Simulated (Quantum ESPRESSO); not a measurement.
The system is CrN.

```
Cr N
1.0
     0.00000    2.19986    2.19986
     2.19986    0.00000    2.19986
     2.19986    2.19986    0.00000
Cr N
1 1
Direct
  0.75000 0.75000 0.75000
  0.00000 0.00000 0.00000
```

The cell comes from a database or a generator and needn't be the stable form of this composition.

Base run:

```yaml
Program: Quantum ESPRESSO 7.5
Functional: LDA
Potentials_or_basis: GBRV 1.5 LDA
Cutoff: 612 eV
Density_cutoff: 4898 eV
k_mesh: 10 × 10 × 10
Occupations: fermi-dirac, width 0.05 eV
Spin: collinear spin, ferromagnetic start
Starting_moments: "[3.0, 0.0] μB"
```

Its results: band gap on the k mesh none (metal or under the smearing width); pressure -17.3 GPa; net moment 1.67 μB per cell; site moments Cr +1.41; N -0.08 μB.

Question: The run is repeated on the same cell with these changes: functional from LDA to PBEsol; potentials or basis from GBRV 1.5 LDA to GBRV 1.5 PBEsol. What comes out?

Answer: Band gap on the k mesh none (metal or under the smearing width); pressure -9.2 GPa; net moment 1.90 μB per cell; site moments Cr +1.59; N -0.10 μB.

Caveats: a cell with one magnetic atom can't hold antiferromagnetic order, which such compounds often take; so large a pressure means that the cell lies far from this level's equilibrium, or that cutoff or potentials fall short (some runs).

Wall time of the runs with 2 atoms in the input: LDA band structure, 21 s; PBEsol band structure, 22 s. They ran on 2 MPI ranks of Intel Xeon Platinum 8259CL (Skylake/Cascade Lake). Each time covers all that its run computed. The hosts were shared with other jobs, which can slow a run.
